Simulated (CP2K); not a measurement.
Write the native input for CP2K 2026.2 that does the following.

```yaml
Task: single point
Functional: RPBE
Potentials_or_basis: POTENTIAL_UZH Pd GTH-PBE-q18, Ti GTH-PBE-q12; TZVP-MOLOPT-PBE-GTH basis
Density_cutoff: 6803 eV
k_mesh: 8 × 8 × 8
Occupations: gaussian, width 0.02 eV
Spin: no spin polarisation
SCF_solver: diagonalisation with k points
Quickstep_method: GPW
EPS_DEFAULT: 1.0E-10
EPS_SCF: 1.0E-6
MAX_SCF: 100
SCF_GUESS: ATOMIC
k_points_reduced_by_the_point_group: yes
Mesh_centred_on_Gamma: yes
CHOLESKY: OFF
EPS_EIGVAL: 1.0E-7
MIXING_METHOD: BROYDEN_MIXING
MIXING_ALPHA: 0.4
NBUFFER: 8
NGRIDS: 5
Basis_sets: Pd TZVP-MOLOPT-PBE-GTH-q18, Ti TZVP-MOLOPT-PBE-GTH-q12
Potentials: Pd GTH-PBE-q18 of POTENTIAL_UZH, Ti GTH-PBE-q12 of POTENTIAL_UZH
ADDED_MOS: "[16]"
REL_CUTOFF_Ry: 60 Ry
MIXING_BETA_1/bohr: 1.5 1/bohr
CUTOFF_of_the_grids: 500 Ry
```

TiPd:

```
CELL_PARAMETERS angstrom
3.18000 0.00000 0.00000
0.00000 3.18000 0.00000
0.00000 0.00000 3.18000
ATOMIC_POSITIONS crystal
Pd 0.00000 0.00000 0.00000
Ti 0.50000 0.50000 0.50000
```

The input as run:

tipd_scf.inp

```
&GLOBAL
  PROJECT tipd_scf
  RUN_TYPE ENERGY_FORCE
  PRINT_LEVEL LOW
&END GLOBAL
&FORCE_EVAL
  METHOD QS
  STRESS_TENSOR ANALYTICAL
  &DFT
    BASIS_SET_FILE_NAME BASIS_MOLOPT_UZH
    POTENTIAL_FILE_NAME POTENTIAL_UZH
    &MGRID
      CUTOFF 500
      REL_CUTOFF 60
      NGRIDS 5
    &END MGRID
    &QS
      METHOD GPW
      EPS_DEFAULT 1.0E-10
    &END QS
    &KPOINTS
      SCHEME MONKHORST-PACK 8 8 8
      GAMMA_CENTERED T
      SYMMETRY T
      SYMMETRY_BACKEND SPGLIB
    &END KPOINTS
    &SCF
      SCF_GUESS ATOMIC
      EPS_SCF 1.0E-6
      MAX_SCF 100
      ADDED_MOS 16
      CHOLESKY OFF
      EPS_EIGVAL 1.0E-7
      &DIAGONALIZATION ON
        ALGORITHM STANDARD
      &END DIAGONALIZATION
      &MIXING ON
        METHOD BROYDEN_MIXING
        ALPHA 0.4
        BETA 1.5
        NBUFFER 8
      &END MIXING
      &SMEAR ON
        METHOD GAUSSIAN
        SIGMA [eV] 0.02
      &END SMEAR
    &END SCF
    &XC
      &XC_FUNCTIONAL
        &GGA_X_RPBE
        &END GGA_X_RPBE
        &GGA_C_PBE
        &END GGA_C_PBE
      &END XC_FUNCTIONAL
    &END XC
    &PRINT
      &KPOINTS ON
      &END KPOINTS
      &MULLIKEN ON
      &END MULLIKEN
      &MO ON
        ENERGIES T
        OCCUPATION_NUMBERS T
        &EACH
          QS_SCF 0
        &END EACH
        ADD_LAST NUMERIC
      &END MO
      &LOWDIN ON
      &END LOWDIN
      &HIRSHFELD ON
        SHAPE_FUNCTION DENSITY
      &END HIRSHFELD
    &END PRINT
  &END DFT
  &SUBSYS
    &CELL
      ABC 3.1800000000 3.1800000000 3.1800000000
      ALPHA_BETA_GAMMA 90.0000000000 90.0000000000 90.0000000000
      PERIODIC XYZ
    &END CELL
    &COORD
      SCALED
      Pd  0.0000000000 0.0000000000 0.0000000000
      Ti  0.5000000000 0.5000000000 0.5000000000
    &END COORD
    &KIND Pd
      BASIS_SET TZVP-MOLOPT-PBE-GTH-q18
      POTENTIAL GTH-PBE-q18
    &END KIND
    &KIND Ti
      BASIS_SET TZVP-MOLOPT-PBE-GTH-q12
      POTENTIAL GTH-PBE-q12
    &END KIND
    &PRINT
      &ATOMIC_COORDINATES ON
      &END ATOMIC_COORDINATES
      &CELL ON
      &END CELL
      &SYMMETRY ON
      &END SYMMETRY
    &END PRINT
  &END SUBSYS
  &PRINT
    &FORCES ON
    &END FORCES
    &STRESS_TENSOR ON
    &END STRESS_TENSOR
  &END PRINT
&END FORCE_EVAL
```

Potentials or basis: POTENTIAL_UZH Pd GTH-PBE-q18, Ti GTH-PBE-q12; TZVP-MOLOPT-PBE-GTH basis.

Command:

```bash
$ OMP_NUM_THREADS=1 cp2k.psmp -i tipd_scf.inp -o tipd_scf.out
```

Results of the run:

```
Pressure               : 3.9 GPa
Band gap on the k mesh : none (metal or under the smearing width)
Mulliken charges       : Pd -0.16; Ti +0.16 e
Hirshfeld charges      : Pd +0.20; Ti -0.20 e
```

Caveat: Mulliken charges move with the basis; the potentials were made for another functional, which shifts forces and pressure; the basis of atomic orbitals isn't converged, which shifts pressures, moduli and gaps.

Wall time 70 s on 1 thread of Arm Neoverse V2, on a shared host, peak memory 0.36 GiB.
